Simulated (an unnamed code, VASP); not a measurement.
# ZrS in VASP and in the unnamed code

File INCAR:

```
PREC = Accurate ; ENCUT = 900
EDIFF = 1E-6 ; ISMEAR = -1
SIGMA = 0.05 ; LREAL = False
LASPH = True ; NELM = 60
ALGO = Normal ; ISIF = 3
LWAVE = False ; LCHARG = False
GGA = PE ; IBRION = 2
NSW = 40 ; EDIFFG = -0.005
```

The input KPOINTS:

```
regular mesh
0
Gamma
  9 9 9
```

The input POSCAR:

```
ZrS
1.0
    0.0000000000      2.6250000000      2.6250000000
    2.6250000000      0.0000000000      2.6250000000
    2.6250000000      2.6250000000      0.0000000000
Zr S
1 1
Direct
    0.0000000000      0.0000000000      0.0000000000
    0.5000000000      0.5000000000      0.5000000000
```

Contents of input.yaml:

```yaml
crystal:
  lattice:
    - [0.0, 2.625, 2.625]
    - [2.625, 0.0, 2.625]
    - [2.625, 2.625, 0.0]
  atoms:
    - { symbol: Zr, position: [0.0, 0.0, 0.0] }
    - { symbol: S, position: [0.5, 0.5, 0.5] }
hamiltonian:
  xc: pbe
  pseudopotentials: { kind: paw }
kpoints:
  mp_grid: { grid: [9, 9, 9] }
scf:
  occupations: { method: fermi_dirac, width: 0.05 }
output:
  forces: true
  stress: true
  write_density: true
  write_potential: true
  elf: true
  volumetric_format: npy
relax:
  f_tol: 0.01
  max_steps: 40
  cell: { stress_tol: 0.05 }
```

Alike in both runs: task relaxation of cell and atoms; functional PBE; k mesh 9 × 9 × 9; occupations fermi-dirac, width 0.05 eV; no spin polarisation.

|  | VASP | unnamed code |
| --- | --- | --- |
| version | VASP 6.6.1 | unnamed code |
| potentials or method | VASP PAW PBE potentials, release 64 (Zr_sv, S) | unnamed-code PAW |
| plane-wave cutoff (eV) | 900 | 420 |
| valence electrons in the cell | 18 | 18 |

The unnamed code gave:

```
gap on the k mesh at the Fermi level, each at its own relaxed structure (eV) : none
relaxed volume (Å³/atom)                                                     : 17.86
relaxed cell length with the largest relative difference (Å)                 : 3.697
energy change over the relaxation (meV/atom)                                 : -1
```

Question: Estimate VASP's values.

Answer: gap on the k mesh at the Fermi level, each at its own relaxed structure (eV): none; relaxed volume (Å³/atom): 17.87; relaxed cell length with the largest relative difference (Å): 3.697; energy change over the relaxation (meV/atom): -1.

A gap of «none» marks a metal or a gap that the smearing closes.

Caveats: the bands computed are all filled at some k points, so no gap is given (VASP); the plane-wave basis is chosen anew once the cell has moved, so the energies of steps on either side of that aren't comparable (unnamed code).

Run times:

|  | VASP | unnamed code |
| --- | --- | --- |
| wall time | not given | 2 s |
| run on | 1 core | 2 threads |
| processor | Intel Xeon Platinum 8375C (Ice Lake) | Intel Xeon 6975P-C (Granite Rapids) |
| launch command | `mpirun -np 1 vasp_std > vasp.out` | `dft run input.yaml --threads 2 --pin off --max-ram 5632MiB --backend cpu --events-out ev --progress --plain --runs-dir out` |

Each time is that of a single run on a shared host, so it is rough. The unnamed code's time covers its whole relaxation, of 4 steps. The unnamed code was a development build. These times show the scale of the cost.
